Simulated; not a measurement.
Method: DFT PBE, scalar-relativistic, plane waves, PAW. Settings: cutoff 420 eV, Γ-centred meshes spaced at most about 0.3 Å⁻¹, and about 0.25 Å⁻¹ or finer for metals (2π included), Gaussian smearing. No spin polarisation.

All energies are static (0 K, no zero-point motion).

Question: Order these relaxed structures of TiMo by energy, lowest first, with the energy over the lowest of them.
A. Space group Pm-3m (No. 221), cubic, a = 3.165 Å. Ti has 8 Mo at 2.74 Å and 6 Ti at 3.16 Å; Mo has 8 Ti at 2.74 Å and 6 Mo at 3.16 Å.
B. Space group P-6m2 (No. 187), hexagonal, a = 2.821 Å, c = 4.760 Å. Around Ti lie 6 Ti at 2.82 Å and 6 Mo at 2.88 Å; Mo has 6 Mo at 2.82 Å and 6 Ti at 2.88 Å.

Answer: A (0 meV/atom), B (251 meV/atom). Forms: A caesium chloride type, Pm-3m; B P-6m2. Counting all near atoms (those within 1.25 times the shortest distance at each site; a plus sign parts nearer from farther groups): A has Ti 8+6, Mo 8+6; B has Ti 12, Mo 12. Both come from invented guesses. Shaken at random and relaxed again, A came back. The lowest form computed isn't among them: it has Ti and Mo ordered on bcc sites, space group Cmmm (No. 65), 16.0 Å³/atom, is reached from a Materials Project cell and lies 48 meV/atom below the best shown.

Cells without such a test can be saddle points. Some types were kept out of the candidates beforehand, so the set may lack a known form.
